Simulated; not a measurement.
Input and command of a plane-wave DFT calculation:

```yaml
crystal:
  lattice:
    - [3.143803273, -3.1591282494, 0.0]
    - [3.143803273, 3.1591282494, 0.0]
    - [0.0, 0.0, 4.3297344472]
  atoms:
    - { symbol: Rb, position: [0.0, 0.0, 0.0] }
    - { symbol: B, position: [0.5, 0.5, 0.5] }
    - { symbol: H, position: [0.7276629055, 0.5004083808, 0.664801523] }
    - { symbol: H, position: [0.2723370945, 0.4995916192, 0.664801523] }
    - { symbol: H, position: [0.4995916192, 0.2723370945, 0.335198477] }
    - { symbol: H, position: [0.5004083808, 0.7276629055, 0.335198477] }
basis:
  ecutwfc: 420
kpoints:
  mp_grid: { grid: [6, 6, 6] }
hamiltonian:
  xc: pbe
scf:
  occupations: { method: gaussian, width: 0.02 }
output:
  forces: true
  stress: true
  eigenvalues: true
relax:
  adjacent_minimum: "off"
  f_tol: 0.01
  max_steps: 30
  cell: { stress_tol: 0.1, fix: [volume] }
```

```bash
dft run input.yaml --threads 1 --pin off --max-ram 2560MiB --backend cpu --events-out ev --progress --plain --runs-dir out
```

Processor: Arm Neoverse V2, 1 thread, on a host shared with other jobs.

Problem. How long does it run, and how much memory does it take?

Solution. About 22 s on 1 thread of Arm Neoverse V2 (shared host), peak memory 0.37 GiB. It solves 14 bands at 52 k points (the mesh reduced by the symmetry that the task leaves, which can be less than the crystal's) with about 1703 plane waves, in 18 SCF iterations over 4 ionic steps.
